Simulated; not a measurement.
Bands of CsGeCl3

```xyz
5
Lattice="3.8468 2.2210 3.1783 -3.8468 2.2210 3.1783 0.0000 -4.4419 3.1783" Properties=species:S:1:pos:R:3 pbc="T T T"
Cs    0.0000    0.0000    9.5197
Ge    0.0000    0.0000    4.9156
Cl    0.0000   -2.0074    6.1725
Cl   -1.7385    1.0037    6.1725
Cl    1.7385    1.0037    6.1725
```

Atoms are numbered in the order listed.

The conventional cell has a = 7.694 Å, b = 7.694 Å, c = 9.535 Å, α = 90.00°, β = 90.00°, γ = 120.00°. Cs (atom 1) has 12 Cl at 3.86 to 3.90 Å as nearest neighbours. Ge (atom 2) is surrounded by 3 Cl at 2.37 Å. Cl (atom 3) is surrounded by 1 Ge at 2.37 Å.

Structure from Materials Project entry mp-22988 (possibly hypothetical), not relaxed further.

No spin–orbit coupling, which matters for the heavy atoms here.

Method: DFT, r2SCAN, all-electron LAPW, scalar-relativistic.

Settings: a Γ-centred 4×4×4 k mesh, Fermi–Dirac smearing of 0.03 eV, basis error target 1 meV/atom, no spin polarisation.

Points in fractions of the reciprocal vectors of this cell: Γ (0, 0, 0), T (0.5, 0.5, 0.5), H2 (0.508, 0.492, 0.5), H0 (0.5, -0.492, 0.492), L (0.5, 0, 0), S0 (0.496, -0.496, 0), S2 (0.504, 0, 0.496), F (0.5, 0, 0.5). The path joins them by straight lines in the order Γ–T–H2–H0–L–Γ–S0–S2–F; legs that retrace an earlier one aren't tabulated. Energies are in eV from the top of the valence band.

Question: Is there a gap, and where are the band edges?

Answer: 2.41 eV, direct at T (0.5, 0.5, 0.5).

Question: List the levels between -20 and 6 eV at the symmetry points.

Answer: 
Γ: -16.41, -15.57 (×2), -8.34 (×3), -7.33, -5.22 (×2), -4.25, -3.05 (×2), -2.87, -2.76 (×2), -2.50, 4.07, 4.67 (×2), 5.39, 5.60 (×2)
T: -16.07, -15.74 (×2), -9.05, -8.42 (×3), -3.88 (×2), -3.85, -3.56 (×2), -2.50 (×2), -2.44, 0.00, 2.41 (×2), 2.51, 5.97
H2: -16.07, -15.74 (×2), -9.05, -8.42 (×3), -3.88, -3.88, -3.85, -3.56 (×2), -2.50 (×2), -2.44, 0.00, 2.41 (×2), 2.51, 5.97
H0: -16.07, -15.74 (×2), -9.05, -8.42 (×3), -3.88, -3.88, -3.85, -3.56 (×2), -2.50 (×2), -2.44, 0.00, 2.41 (×2), 2.51, 5.97
L: -16.29, -15.72, -15.57, -8.32, -8.31 (×2), -7.91, -5.16, -4.97, -3.77, -3.31, -3.08, -2.99, -2.89, -2.87, -1.65, 3.23, 5.28, 5.57, 5.69, 5.76
S0: -16.16, -15.74, -15.67, -8.54, -8.36, -8.32, -8.28, -5.00, -4.05, -3.88, -3.45, -3.34, -2.94, -2.93, -2.47, -0.78, 2.82, 2.87, 5.35
S2: -16.16, -15.74, -15.67, -8.54, -8.36, -8.32, -8.28, -5.00, -4.05, -3.88, -3.45, -3.34, -2.94, -2.93, -2.47, -0.78, 2.82, 2.87, 5.35
F: -16.16, -15.74, -15.67, -8.54, -8.36, -8.32, -8.28, -5.00, -4.05, -3.88, -3.45, -3.34, -2.94, -2.93, -2.47, -0.78, 2.82, 2.87, 5.35

The run behind this (5 atoms in its input) took 44 s of wall time on 2 threads (processor not recorded). The command was `dft run input.yaml --threads 2 --pin off --max-ram 6144MiB --backend cpu --events-out ev --progress --plain --runs-dir out`. The program was a development build.
